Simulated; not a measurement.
Runs of the program on BaFeO3. The structure is cubic, space group Pm-3m (No. 221). The conventional cell has a = 4.020 Å, b = 4.020 Å, c = 4.020 Å, α = 90.00°, β = 90.00°, γ = 90.00°. Ba (site symmetry m-3m) has 12 O at 2.84 Å as nearest neighbours. Fe (site symmetry m-3m) is surrounded by 6 O at 2.01 Å. O (site symmetry 4/mmm) is surrounded by 2 Fe at 2.01 Å.

```csv
level,cutoff (eV),gap on the mesh (eV),pressure (GPa),moment (μB),relaxed volume (Å³/atom)
PBE,420,none,0.0,3.83,12.40
PBEsol,420,none,0.0,(a),11.82
r2SCAN,500,none,0.0,3.99,(c)
LDA,420,none,0.0,(b),11.27
```

Alike in all rows: task relaxation of cell and atoms; potentials or basis built-in PAW; spin collinear, ferromagnetic start; cell relaxed; k mesh 7 × 7 × 7; smearing fermi-dirac 0.05 eV.

Task: Fill in the values left out.

Result: (a) 3.76; (b) 3.21; (c) 12.22.

Caveats: the plane-wave basis is chosen anew once the cell has moved, so the energies of steps on either side of that aren't comparable; a cell with one magnetic atom can't hold antiferromagnetic order, which such compounds often take; semilocal functionals often make such compounds metallic where correlation or magnetic order opens a gap, which also shifts bond lengths; the PAW data sets come from PBE, with cores solved anew for the run's functional, which leaves a small shift of forces and pressure (some runs); the magnetic or orbital state may not be the lowest (some runs).

A k mesh can miss the band edges, and the runs leave out spin-orbit coupling on Ba.

A gap of «none» marks a metal or a gap under the smearing width.

Wall time of the runs with 5 atoms in the input: PBEsol cell relaxation, 38 s; PBE cell relaxation, 42 s; LDA cell relaxation, 45 s; r2SCAN cell relaxation, 63 s. They ran on one thread of Intel Xeon at 2.3 GHz. Launch command: `dft run input.yaml --threads 1 --pin off --max-ram 3584MiB --backend cpu --events-out ev --progress --plain --runs-dir out`. Each time covers all that its run computed. The hosts were shared, so the times are rough. The program was a development build.
